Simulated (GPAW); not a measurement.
Wanted: an ASE script for a GPAW 26.7.0 run.

* Task: single point
* Functional: PBE
* Potentials or basis: GPAW PAW data sets (gpaw-data 1.2.1)
* Cutoff: 600 eV
* Basis: pw
* k mesh: 8 × 8 × 8
* Occupations: fermi-dirac, width 0.05 eV
* Spin: collinear spin, ferromagnetic start
* Starting moments: [0.0, 0.0, 4.0] μB
* Maxiter: 150

The structure of MnAu2 lies in POSCAR:

```
MnAu2
1.0
   -1.7151300000      1.7151300000      4.2960000000
    1.7151300000     -1.7151300000      4.2960000000
    1.6478700000      1.6478700000     -4.2960000000
Au Mn
2 1
Direct
    0.6500000000      0.6500000000      0.0000000000
    0.3500000000      0.3500000000      0.0000000000
    0.0000000000      0.0000000000      0.0000000000
```

The cell isn't the ideal one: strain = -0.04.

These files were run (other wordings do the same):

run.py

```python
from ase.dft.bandgap import bandgap
from ase.io import read, write
from ase.units import GPa
from gpaw import GPAW, PW

atoms = read('POSCAR')
atoms.set_initial_magnetic_moments([0.0, 0.0, 4.0])

calc = GPAW(mode=PW(600),
            xc='PBE',
            kpts={'size': (8, 8, 8), 'gamma': True},
            occupations={'name': 'fermi-dirac', 'width': 0.05},
            nbands=35,
            convergence={'density': 1e-05, 'energy': 1e-05},
            maxiter=150,
            txt='gpaw.txt')
atoms.calc = calc
energy = atoms.get_potential_energy()
forces = atoms.get_forces()
stress = atoms.get_stress()
calc.write('gs.gpw')
write('result.traj', atoms)
print(f'Energy: {energy:.6f} eV')
print('Forces (eV/A):')
print(forces.round(4))
print('Stress (GPa):', (stress / GPa).round(3))
print('Moments:', calc.get_magnetic_moments().round(3))
print('Fermi level:', round(calc.get_fermi_level(), 4), 'eV')
print(f'Gap: {bandgap(calc)[0]:.4f} eV, direct: {bandgap(calc, direct=True)[0]:.4f} eV')
```

Potentials or basis: GPAW PAW data sets (gpaw-data 1.2.1), pw.

Launch:

```bash
$ OMP_NUM_THREADS=1 python run.py
```

It gave:

```yaml
Pressure: 11.2 GPa
Largest_force: 2.304 eV/Å
Band_gap_on_the_k_mesh: none (metal or under the smearing width)
Net_moment: 3.99 μB per cell
Site_moments: Au +0.06; Mn +3.71 μB
```

Caveat: with these Cu and Au data sets, volumes or pressures lay over 1.5 % or 2 GPa off other programs in two to four cells of ten; the density grid can change from cell to cell, which puts small steps into energies and stress; forces of over 1 eV/Å show positions far from the minimum, so gaps and moduli don't describe the material at rest.

Run time: 7.3 min on 1 thread of Arm Neoverse V1, on a shared host, peak memory 0.39 GiB.
